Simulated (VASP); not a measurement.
# CaMg under changes of volume

One of the cells (31.944 Å³/atom); the others are scaled copies at fixed shape and fractional positions:

```
Ca Mg
1.0
     4.05404    0.00000    0.00000
     0.00000    4.05404    0.00000
     0.00000    0.00000    3.88720
Ca Mg
1 1
Cartesian
  0.0000 0.0000 1.9436
  2.0270 2.0270 0.0000
```

The cell comes from a database or a generator and needn't be the stable form of this composition.

```yaml
Program: VASP 6.6.1
Functional: PBE
Potentials_or_basis: VASP PAW PBE potentials, release 64 (Ca_sv, Mg)
Cutoff: 520 eV
k_mesh: 7 × 7 × 7
Occupations: fermi-dirac, width 0.05 eV
Spin: no spin polarisation
```

```tsv
volume (Å³/atom)	energy over the lowest point (meV/atom)	pressure (GPa)
29.438	?	?
30.065	2.73	1.0
30.691	0.00	0.4
31.944	0.88	-0.6
32.570	4.09	-1.0
33.196	8.92	-1.4
```

**Question.** What does the run at 29.438 Å³/atom give?

**Answer.** Energy over the lowest point 7.86 meV/atom; pressure 1.6 GPa.

Worked out: A Birch-Murnaghan fit of order 3 (a polynomial in V^(-2/3)) to the other rows has its minimum at 31.17 Å³/atom with B0 = V·E''(V) = 26 GPa and B' = 4.0 at fixed shape and positions, which overstates the stiffness. It gives 7.88 meV/atom at 29.438 Å³/atom, against the run's 7.86, and -dE/dV = 1.6 GPa, against 1.6.

Energies are extrapolated to zero smearing.

Run times: 6 timed runs behind this (PBE equation of state; inputs of 2 atoms) needed 14 to 17 s of wall time each (median 16 s), on one MPI rank of Intel Xeon Platinum 8559C (Emerald Rapids). Launch command: `mpirun -np 1 vasp_std > vasp.out`. The hosts were shared with other jobs.
